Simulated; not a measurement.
Runs of the program on MgSe. The structure is cubic, space group F-43m (No. 216). Conventional cell: a = 5.938 Å, b = 5.938 Å, c = 5.938 Å, α = 90.00°, β = 90.00°, γ = 90.00°. Around Se (site symmetry -43m) lie 4 Mg at 2.57 Å. Around Mg (site symmetry -43m) lie 4 Se at 2.57 Å. The cell comes from a database or a generator and needn't be the stable form of this composition.

```tsv
level	gap on the mesh (eV)	pressure (GPa)	relaxed volume (Å³/atom)
r2SCAN+D3(BJ)+ATM	3.40	0.0	(a)
r2SCAN+D4	3.38	0.0	26.04
r2SCAN	3.34	0.0	26.28
r2SCAN+D3(BJ)	3.41	0.0	(b)
```

Alike in all rows: task relaxation of cell and atoms; potentials or basis all-electron LAPW, scalar-relativistic; no spin polarisation; cell relaxed; k mesh 8 × 8 × 8; smearing fermi-dirac 0.05 eV; basis error allowed 0.001 eV/atom.

Question: Estimate the missing entries.

Answer: (a) 25.96; (b) 25.87.

Caveats: the dispersion damping was fitted for another functional or another form of the correction (some runs).

A k mesh can miss the band edges, and the runs leave out spin-orbit coupling on Se.

Timing: 4 timed runs behind this (inputs of 2 atoms) needed 37 to 39 s of wall time each, on one thread of Arm Neoverse N1. Among them: r2SCAN cell relaxation, 37 s; r2SCAN+D4 cell relaxation, 38 s; r2SCAN+D3(BJ) cell relaxation, 39 s. This isn't a like-for-like benchmark. The hosts were shared with other jobs. The program was a development build.
